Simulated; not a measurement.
# WSeS: reference runs

Reference runs on WSeS: the cell as given and a disturbed copy.

All numbers are computed with an electronic-structure code; they aren't measurements. Logs are shortened: lines on timing, memory, paths and dates and some standing lists are left out, and cuts for length are marked.

## 1. The structure

The cell holds a slab with vacuum, 6 atoms: a = 3.248 Å, b = 3.248 Å, c = 22.773 Å, α = 90.00°, β = 90.00°, γ = 120.00°.

## 2. Single point, PBEsol

input.yaml reads:

```yaml
crystal:
  lattice:
    - [3.2478306547, 0.0, 0.0]
    - [-1.6239153274, 2.8127038542, 0.0]
    - [0.0, 0.0, 22.77338267]
  atoms:
    - { symbol: W, position: [0.3333333333, 0.6666666667, 0.4513228] }
    - { symbol: W, position: [0.0, 0.0, 0.15054715] }
    - { symbol: Se, position: [0.0, 0.0, 0.37720394] }
    - { symbol: Se, position: [0.0, 0.0, 0.52538137] }
    - { symbol: S, position: [0.3333333333, 0.6666666667, 0.21810246] }
    - { symbol: S, position: [0.3333333333, 0.6666666667, 0.08304627] }
kpoints:
  mp_grid: { grid: [9, 9, 2] }
scf:
  occupations: { method: fermi_dirac, width: 0.05 }
hamiltonian:
  xc: pbesol
  pseudopotentials: { kind: all_electron, lapw: { basis_error: 0.001 } }
output:
  forces: true
  stress: true
  eigenvalues: true
  populations: true
```

Potentials or basis: all-electron LAPW, scalar-relativistic.

The run is started by

```sh
dft run input.yaml --threads 4 --pin off --max-ram 12288MiB --backend cpu --events-out ev --progress --plain --runs-dir out
```

The log of the run:

```text
Warning: RAYON_NUM_THREADS=4 ignored (pool sized by the plan → 4); use --threads N
W: projections on atomic orbitals take those of the free atom 1s2 2s2 2p6 3s2 3p6 3d10 4s2 4p6 4d10 4f14 5s2 5p6 5d4 6s2, of charge +0.00 (hamiltonian.pseudopotentials.projection_atoms)
Se: projections on atomic orbitals take those of the free atom 1s2 2s2 2p6 3s2 3p6 3d10 4s2 4p4, of charge +0.00 (hamiltonian.pseudopotentials.projection_atoms)
S: projections on atomic orbitals take those of the free atom 1s2 2s2 2p6 3s2 3p4, of charge +0.00 (hamiltonian.pseudopotentials.projection_atoms)
LAPW: plane waves up to 9.097 Å⁻¹, error target 1.0e-3 eV per atom; small_component_spin mean_spin; S in spheres of 1.104 Å, 14 of its electrons in bands, Dirac shells []; Se in spheres of 1.201 Å, 24 of its electrons in bands, Dirac shells []; W in spheres of 1.321 Å, 44 of its electrons in bands, Dirac shells [] (how accurate: hamiltonian.pseudopotentials.lapw.basis_error, Limitations)
Engine: dft, aarch64-unknown-linux-gnu
Pseudopotentials: kind: all_electron
Pseudopotential: W, LAPW, valence charge 44, lapw/all_electron/scalar/gaussian/W, Koelling and Harmon's equation, gaussian nucleus
Pseudopotential: Se, LAPW, valence charge 24, lapw/all_electron/scalar/gaussian/Se, Koelling and Harmon's equation, gaussian nucleus
Pseudopotential: S, LAPW, valence charge 14, lapw/all_electron/scalar/gaussian/S, Koelling and Harmon's equation, gaussian nucleus
Functional definition: PBEsol
  exchange = pbesol_x
  correlation = pbesol_c
Crystal: 6 atoms, lattice volume = 208.039 Å³
Basis set: ecut = 315.284608183056 eV, 2681 PW (Γ), exchange–correlation at level 2
Bands: 99, of which v1, the nominal top of the filled ones, is band 82 counted from 1 (81 counted from 0)
Symmetry: 6 space group operations
Space group: P3m1 (ITA 156), of the structure as read, at distance tolerance 5.9e-5 Å
k-points: 24 of 162 (time reversal used)
Non-local potential: W, projectors of the file, none
Non-local potential: Se, projectors of the file, none
Non-local potential: S, projectors of the file, none
Initial wavefunctions: plane waves of lowest kinetic energy (no species holds an atomic orbital)
Functional: x = pbesol(κ = 0.804, μ = 0.12345679012345678), c = pbesol(β = 0.046)
iter 1 solved again at ethr=1.22e-3 eV; its pass at ethr=1.00e-1 eV (dr2=2.00e0 eV) is discarded
SCF iter   1: F=—  HF=-1032005.747099 eV  |F-HF|=—  |Δ(HF+E_count)|=         —  Δρ=2.47e-2  dr2=2.00e0  ethr=1.22e-3  ⟨swp⟩=2.0  Hψ=15124  notcnv=0
preconditioner: auto → Resta (q_TF=auto, 2.622 Å⁻¹)  ε∞=2.0  [insulator: Δε(μ)=1.105 eV  Ē_g=20.807 eV  σ=0.050 eV  W_gap=1.00  n_scr=72 (ndim 8)  ℏωp=20.6 eV  f_vac=0.487  D(μ)=0.00/eV (n_scr^D=0)  ε∞_Penn≈2.0  vacuum switching on, ρ_ref=3.1e-2 e/Å³]
SCF iter   2: F=—  HF=-1032005.143649 eV  |F-HF|=—  |Δ(HF+E_count)|=   6.03e-1  Δρ=1.21e-2  dr2=7.28e-1  ethr=1.22e-3  ⟨swp⟩=3.0  Hψ=7655  notcnv=0
preconditioner: auto → LDOS  [metal: Δε(μ)=0.019 eV  Ē_g=10.987 eV  σ=0.050 eV  W_gap=0.09  n_scr=72 (ndim 8)  ℏωp=15.4 eV  f_vac=0.492  D(μ)=0.49/eV (n_scr^D=4)  β→1.0]
SCF iter   3: F=—  HF=-1032005.270042 eV  |F-HF|=—  |Δ(HF+E_count)|=   1.26e-1  Δρ=1.20e-2  dr2=1.29e0  ethr=4.44e-4  ⟨swp⟩=3.2  Hψ=7792  notcnv=0
SCF iter   4: F=—  HF=-1032005.038260 eV  |F-HF|=—  |Δ(HF+E_count)|=   2.32e-1  Δρ=4.88e-3  dr2=2.63e-1  ethr=4.44e-4  ⟨swp⟩=3.0  Hψ=7535  notcnv=0
iter 5 solved again at ethr=1.33e-5 eV; its pass at ethr=1.60e-4 eV (dr2=2.19e-2 eV) is discarded
SCF iter   5: F=—  HF=-1032004.996581 eV  |F-HF|=—  |Δ(HF+E_count)|=   4.17e-2  Δρ=1.92e-3  dr2=2.19e-2  ethr=1.33e-5  ⟨swp⟩=2.0  Hψ=11911  notcnv=0
SCF iter   6: F=—  HF=-1032004.995276 eV  |F-HF|=—  |Δ(HF+E_count)|=         —  Δρ=6.94e-4  dr2=1.18e-2  ethr=1.33e-5  ⟨swp⟩=2.4  Hψ=6944  notcnv=0
the basis was enlarged: its passes take 450.2 KiB over the memory plan, 4 of 4 planned eigensolver slots
SCF iter   7: F=—  HF=-1032004.994289 eV  |F-HF|=—  |Δ(HF+E_count)|=   9.87e-4  Δρ=3.35e-4  dr2=2.91e-3  ethr=7.17e-6  ⟨swp⟩=2.5  Hψ=6989  notcnv=0
SCF iter   8: F=—  HF=-1032004.993926 eV  |F-HF|=—  |Δ(HF+E_count)|=   3.64e-4  Δρ=2.03e-4  dr2=5.10e-4  ethr=1.77e-6  ⟨swp⟩=2.5  Hψ=6990  notcnv=0
SCF iter   9: F=—  HF=-1032004.993824 eV  |F-HF|=—  |Δ(HF+E_count)|=   1.02e-4  Δρ=1.05e-4  dr2=2.13e-4  ethr=3.11e-7  ⟨swp⟩=3.0  Hψ=7087  notcnv=0
SCF iter  10: F=—  HF=-1032004.993788 eV  |F-HF|=—  |Δ(HF+E_count)|=   3.57e-5  Δρ=4.50e-5  dr2=7.92e-6  ethr=1.30e-7  ⟨swp⟩=3.0  Hψ=7102  notcnv=0
SCF iter  11: F=—  HF=-1032004.993787 eV  |F-HF|=—  |Δ(HF+E_count)|=   6.88e-7  Δρ=1.51e-5  dr2=1.19e-6  ethr=4.83e-9  ⟨swp⟩=3.0  Hψ=7227  notcnv=0
SCF iter  12: F=—  HF=-1032004.993787 eV  |F-HF|=—  |Δ(HF+E_count)|=   9.58e-8  Δρ=6.88e-6  dr2=2.72e-7  ethr=7.28e-10  ⟨swp⟩=3.0  Hψ=7022  notcnv=0
SCF iter  13: F=—  HF=-1032004.993787 eV  |F-HF|=—  |Δ(HF+E_count)|=   1.01e-8  Δρ=5.13e-6  dr2=2.35e-7  ethr=1.66e-10  ⟨swp⟩=3.0  Hψ=7075  notcnv=0
SCF iter  14: F=-1032004.993787 eV  HF=-1032004.993787 eV  |F-HF|=2.49e-8  |Δ(HF+E_count)|=   3.99e-8  Δρ=1.80e-6  dr2=2.33e-8  ethr=1.43e-10  ⟨swp⟩=2.0  Hψ=6892  notcnv=0
SCF 1 converged in 14 iterations: F = -1032004.993787 eV  dr2 = 2.33e-8
SCF converged after 14 iterations
Free energy (F): -1032004.993787 eV
Harris-Foulkes:  -1032004.993787 eV  (|F-HF|=2.49e-8)
Internal energy: -1032004.993771 eV  (E = F + TS)
E sigma→0 (E₀):  -1032004.993779 eV
Entropy (-TS):   -0.000016 eV (-0.003 meV/atom)
Fermi energy:    6.031169 eV
--- Per-component energies (eV) ---
  E_band       = -16694.106510
  E_kinetic    = 1140451.095448
  E_xc         = -23469.410174
  E_electrostatic = -2148986.679045  (all electrons and nuclei)
  E_smearing   = -0.000016  (= −TS)
  E_closure    = 0.000000  (closes the sum)
  E_atoms      = -1031959.685125  (free atoms, spherical and without spin; not in F)
  Σ components = -1032004.993787   (vs F -1032004.993787, Δ=0.00e0)
  Basis errors (estimates in eV, not in F): energy 3.3e-4 per atom: plane waves 2.9e-4 (1.7e-4 summed), levels above the bands 3.9e-77, relativity 2.3e-8, radial functions 4.1e-5, core shells 8.1e-8; eigenvalues (radial functions only) 1.7e-6; not estimated: angular momenta, meshes, grids; target (lapw.basis_error) 1.0e-3; muffin-tin radii S 1.104 Å, Se 1.201 Å, W 1.321 Å
--- Forces (eV/Å), atoms counted from 1 ---
  atom   1  W      0.00000000     0.00000000    -0.01339856
  atom   2  W      0.00000000     0.00000000     0.01082352
  atom   3  Se     0.00000000    -0.00000000     0.07301034
  atom   4  Se     0.00000000     0.00000000    -0.09122947
  atom   5  S     -0.00000000     0.00000000    -0.10013617
  atom   6  S      0.00000000    -0.00000000     0.12093770
  max |Σ_I F_I| component: 7.36e-6 eV/Å
--- Stress (GPa, compression-positive) ---
       -2.036162       0.000000       0.000000
        0.000000      -2.036162       0.000000
        0.000000       0.000000      -0.639557
  P = ⅓ Tr σ = -1.5706 GPa (-15.706 kbar)
--- Band table (eV; the first three rows and the last of 24) ---
  k-point 0: bands = ["-412.6747", "-412.6747", "-412.6744", "-411.8695", "-411.8595", "-411.8595", "-227.9689", "-227.9689", "-227.9603", "-227.9603", "-227.9467", "-227.1562", "-227.1562", "-227.1442", "-227.1427", "-227.1427", "-201.7823", "-201.7767", "-200.0504", "-200.0395", "-145.1244", "-145.1244", "-145.1139", "-145.1139", "-145.0745", "-145.0618", "-141.4618", "-141.4618", "-141.4568", "-141.4568", "-141.4201", "-141.4131", "-69.0267", "-68.2256", "-41.9083", "-41.9083", "-41.9038", "-41.9038", "-41.8793", "-41.8793", "-41.8734", "-41.8734", "-41.8674", "-41.8606", "-33.2752", "-33.1812", "-33.1812", "-32.5478", "-32.3683", "-32.3683", "-23.3319", "-23.3319", "-23.3257", "-23.3109", "-23.3089", "-23.3089", "-23.3035", "-22.5167", "-22.5167", "-22.5049", "-22.5048", "-22.5048", "-22.5038", "-22.4910", "-9.6562", "-9.3166", "-8.0652", "-7.9318", "-1.2530", "-0.7244", "1.9107", "1.9107", "2.8270", "3.1426", "3.1426", "3.3726", "3.3726", "3.5434", "4.5455", "4.5455", "4.9832", "5.3930", "7.6777", "7.6777", "7.9434", "7.9434", "8.7507", "8.7507", "8.9085", "8.9085", "9.7332", "10.1937", "10.5604", "11.0641", "12.1302", "13.0967", "13.2421", "13.7626", "14.0865"]
  k-point 1: bands = ["-412.6747", "-412.6747", "-412.6744", "-411.8695", "-411.8595", "-411.8595", "-227.9689", "-227.9689", "-227.9603", "-227.9603", "-227.9467", "-227.1562", "-227.1562", "-227.1442", "-227.1427", "-227.1427", "-201.7823", "-201.7767", "-200.0504", "-200.0395", "-145.1244", "-145.1244", "-145.1139", "-145.1139", "-145.0745", "-145.0618", "-141.4618", "-141.4618", "-141.4568", "-141.4568", "-141.4201", "-141.4131", "-69.0267", "-68.2256", "-41.9083", "-41.9083", "-41.9038", "-41.9038", "-41.8793", "-41.8793", "-41.8734", "-41.8734", "-41.8674", "-41.8606", "-33.2752", "-33.1812", "-33.1812", "-32.5478", "-32.3683", "-32.3683", "-23.3319", "-23.3319", "-23.3257", "-23.3109", "-23.3089", "-23.3089", "-23.3035", "-22.5167", "-22.5167", "-22.5049", "-22.5048", "-22.5048", "-22.5038", "-22.4910", "-9.6562", "-9.3166", "-8.0652", "-7.9318", "-1.2530", "-0.7244", "1.9107", "1.9107", "2.8270", "3.1426", "3.1426", "3.3726", "3.3726", "3.5434", "4.5455", "4.5455", "4.9832", "5.3929", "7.6777", "7.6777", "7.9434", "7.9434", "8.7507", "8.7507", "8.9085", "8.9085", "9.7387", "10.1677", "10.5912", "11.0607", "12.1149", "13.0792", "13.2312", "13.8356", "14.0934"]
  k-point 2: bands = ["-412.6747", "-412.6747", "-412.6744", "-411.8695", "-411.8595", "-411.8595", "-227.9689", "-227.9689", "-227.9603", "-227.9603", "-227.9467", "-227.1562", "-227.1562", "-227.1442", "-227.1427", "-227.1427", "-201.7823", "-201.7767", "-200.0504", "-200.0395", "-145.1244", "-145.1244", "-145.1139", "-145.1139", "-145.0745", "-145.0618", "-141.4618", "-141.4618", "-141.4568", "-141.4568", "-141.4201", "-141.4131", "-69.0252", "-68.2242", "-41.9083", "-41.9077", "-41.9038", "-41.9032", "-41.8795", "-41.8794", "-41.8736", "-41.8734", "-41.8671", "-41.8603", "-33.2694", "-33.2137", "-33.1888", "-32.5413", "-32.4004", "-32.3757", "-23.3320", "-23.3314", "-23.3247", "-23.3121", "-23.3095", "-23.3090", "-23.3031", "-22.5168", "-22.5163", "-22.5054", "-22.5050", "-22.5040", "-22.5033", "-22.4921", "-9.4684", "-9.1213", "-7.9671", "-7.8658", "-1.0325", "-0.4776", "1.4432", "2.0949", "2.2545", "2.8153", "2.8623", "2.9155", "3.5633", "3.6667", "4.2286", "4.5034", "4.9225", "5.2156", "7.5539", "7.6051", "7.7721", "8.0313", "8.1991", "8.3878", "8.6649", "9.0610", "10.4195", "10.6366", "10.9556", "11.7558", "12.4328", "13.3965", "13.9463", "13.9996", "14.5225"]
  k-point 23: bands = ["-412.6747", "-412.6747", "-412.6744", "-411.8695", "-411.8595", "-411.8595", "-227.9689", "-227.9689", "-227.9603", "-227.9603", "-227.9467", "-227.1562", "-227.1562", "-227.1442", "-227.1427", "-227.1427", "-201.7823", "-201.7767", "-200.0504", "-200.0395", "-145.1244", "-145.1244", "-145.1139", "-145.1139", "-145.0745", "-145.0618", "-141.4618", "-141.4618", "-141.4568", "-141.4568", "-141.4201", "-141.4131", "-69.0125", "-68.2117", "-41.9058", "-41.9050", "-41.9012", "-41.9005", "-41.8812", "-41.8805", "-41.8750", "-41.8746", "-41.8646", "-41.8578", "-33.3866", "-33.3566", "-33.2190", "-32.5698", "-32.5411", "-32.4846", "-23.3312", "-23.3291", "-23.3220", "-23.3162", "-23.3124", "-23.3122", "-23.2992", "-22.5160", "-22.5142", "-22.5086", "-22.5082", "-22.5020", "-22.4997", "-22.4959", "-7.4307", "-7.1809", "-6.8366", "-6.7875", "-0.6837", "-0.3188", "0.0908", "0.2398", "0.5368", "1.0672", "1.1438", "1.7684", "1.9323", "2.2089", "2.7926", "3.1841", "4.8893", "5.6342", "6.4274", "7.4389", "8.2109", "8.5467", "8.8570", "9.2432", "10.1422", "10.7598", "11.4273", "11.6222", "11.7140", "12.4037", "14.1793", "14.2558", "15.4820", "15.6676", "15.7613"]
--- Löwdin populations: 6 sites ---
  site symbol       q [e]
     0      W     73.6613
     1      W     73.5119
     2     Se     34.0630
     3     Se     34.0621
     4      S     16.1281
     5      S     16.1256
  spilling = 0.001807 (of n_electrons = 248.000000)
```

Run time: 2.3 min. Hardware: 4 threads of Arm Neoverse V1, shared host; peak memory 1.5 GiB.

What came out:

```
Free energy            : -1032004.9938 eV
Largest force          : 0.121 eV/Å
Band gap on the k mesh : 0.79 eV, direct
```

Forces in eV/Å, atoms in the order of the input:
```
W    0.000  0.000 -0.013
W    0.000  0.000  0.011
Se   0.000  0.000  0.073
Se   0.000  0.000 -0.091
S    0.000  0.000 -0.100
S    0.000  0.000  0.121
```

Caveat: spin-orbit coupling is left out, which moves the levels of the heavy elements.

## 3. Single point, PBEsol (atoms moved at random, drawn with an rms of 0.05 Å)

input.yaml reads:

```yaml
crystal:
  lattice:
    - [3.2478306547, 0.0, 0.0]
    - [-1.6239153274, 2.8127038542, 0.0]
    - [0.0, 0.0, 22.77338267]
  atoms:
    - { symbol: W, position: [0.334694, 0.664846, 0.450554] }
    - { symbol: W, position: [0.006197, -0.00038, 0.153832] }
    - { symbol: Se, position: [-0.016688, -0.018331, 0.379018] }
    - { symbol: Se, position: [-0.007061, 0.001441, 0.524263] }
    - { symbol: S, position: [0.342136, 0.691134, 0.216027] }
    - { symbol: S, position: [0.320378, 0.651671, 0.083417] }
kpoints:
  mp_grid: { grid: [9, 9, 2] }
scf:
  occupations: { method: fermi_dirac, width: 0.05 }
hamiltonian:
  xc: pbesol
  pseudopotentials: { kind: all_electron, lapw: { basis_error: 0.001 } }
output:
  forces: true
  stress: true
  eigenvalues: true
  populations: true
```

Potentials or basis: all-electron LAPW, scalar-relativistic.

The run is started by

```sh
dft run input.yaml --threads 4 --pin off --max-ram 12288MiB --backend cpu --events-out ev --progress --plain --runs-dir out
```

The log of the run:

```text
Warning: RAYON_NUM_THREADS=4 ignored (pool sized by the plan → 4); use --threads N
W: projections on atomic orbitals take those of the free atom 1s2 2s2 2p6 3s2 3p6 3d10 4s2 4p6 4d10 4f14 5s2 5p6 5d4 6s2, of charge +0.00 (hamiltonian.pseudopotentials.projection_atoms)
Se: projections on atomic orbitals take those of the free atom 1s2 2s2 2p6 3s2 3p6 3d10 4s2 4p4, of charge +0.00 (hamiltonian.pseudopotentials.projection_atoms)
S: projections on atomic orbitals take those of the free atom 1s2 2s2 2p6 3s2 3p4, of charge +0.00 (hamiltonian.pseudopotentials.projection_atoms)
LAPW: plane waves up to 9.477 Å⁻¹, error target 1.0e-3 eV per atom; small_component_spin mean_spin; S in spheres of 1.020 Å, 14 of its electrons in bands, Dirac shells []; Se in spheres of 1.165 Å, 24 of its electrons in bands, Dirac shells []; W in spheres of 1.281 Å, 44 of its electrons in bands, Dirac shells [] (how accurate: hamiltonian.pseudopotentials.lapw.basis_error, Limitations)
[... 2 set-up lines as earlier in the session ...]
[... 72 lines left out ...]
--- Löwdin populations: 6 sites ---
  site symbol       q [e]
     0      W     73.6800
     1      W     73.5283
     2     Se     34.0449
     3     Se     34.0600
     4      S     16.0902
     5      S     16.1404
  spilling = 0.001839 (of n_electrons = 248.000000)
```

It took 10 min on 4 threads of Arm Neoverse V1, shared host; peak memory 2.9 GiB.

Results:

```yaml
Free_energy: -1032004.7464 eV
Largest_force: 3.169 eV/Å
Band_gap_on_the_k_mesh: 0.61 eV, indirect (least direct gap 0.64 eV)
```

Forces in eV/Å, atoms in the order of the input:
```
W   -0.671 -0.404  0.825
W   -0.762  0.502 -3.035
Se   0.364  0.468 -0.995
Se   0.307 -0.062  0.143
S    0.463 -0.833  2.170
S    0.298  0.330  0.893
```

Caveat: spin-orbit coupling is left out, which moves the levels of the heavy elements.
